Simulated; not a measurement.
The system is FePbO3.

```
Pb Fe O
1.0
     3.94754    0.00000    0.00000
     0.00000    3.94754    0.00000
     0.00000    0.00000    3.94754
Pb Fe O
1 1 3
Direct
  0.00000 0.00000 0.00000
  0.50000 0.50000 0.50000
  0.00000 0.50000 0.50000
  0.50000 0.00000 0.50000
  0.50000 0.50000 0.00000
```

Measurements of this composition are mostly on another form, of space group No. 63.

Base run:

| Item | Value |
| --- | --- |
| Program | unnamed code |
| Functional | PBEsol |
| Potentials or basis | built-in PAW |
| Cutoff | 420 eV (not typed: the program's choice for these potentials) |
| k mesh | 7 × 7 × 7 |
| Occupations | fermi-dirac, width 0.05 eV |
| Spin | collinear spin, random start |
| Starting moments | [0.0, -1.0, 0.0, 0.0, 0.0] μB |

Its results: band gap on the k mesh none (metal or under the smearing width); pressure -12.9 GPa.

Question: After a change of settings the same cell gave: band gap on the k mesh none (metal or under the smearing width); pressure -20.3 GPa. Which change was it?
A. spin from collinear spin, random start to no spin polarisation
B. spin from collinear spin, random start to collinear spin, ferromagnetic start; moments at the start from [0.0, -1.0, 0.0, 0.0, 0.0] to [0.0, 4.5, 0.0, 0.0, 0.0]
C. spin from collinear spin, random start to collinear spin, ferromagnetic start; moments at the start from [0.0, -1.0, 0.0, 0.0, 0.0] to [0.0, 3.0, 0.0, 0.0, 0.0]

Answer: A.

Caveats: semilocal functionals often make such compounds metallic where correlation or magnetic order opens a gap, which also shifts bond lengths; the PAW data sets come from PBE, with cores solved anew for the run's functional, which leaves a small shift of forces and pressure; a cell with one magnetic atom can't hold antiferromagnetic order, which such compounds often take (some runs).

Run times: 4 timed runs behind this (PBEsol single point; inputs of 5 atoms) took 0.93 to 3.2 s of wall time each, on 2 threads of AMD EPYC 7R13 (Zen 3). Launch command: `dft run input.yaml --threads 2 --pin off --max-ram 5632MiB --backend cpu --events-out ev --progress --plain --runs-dir out`. The hosts were shared, and the program was a development build.
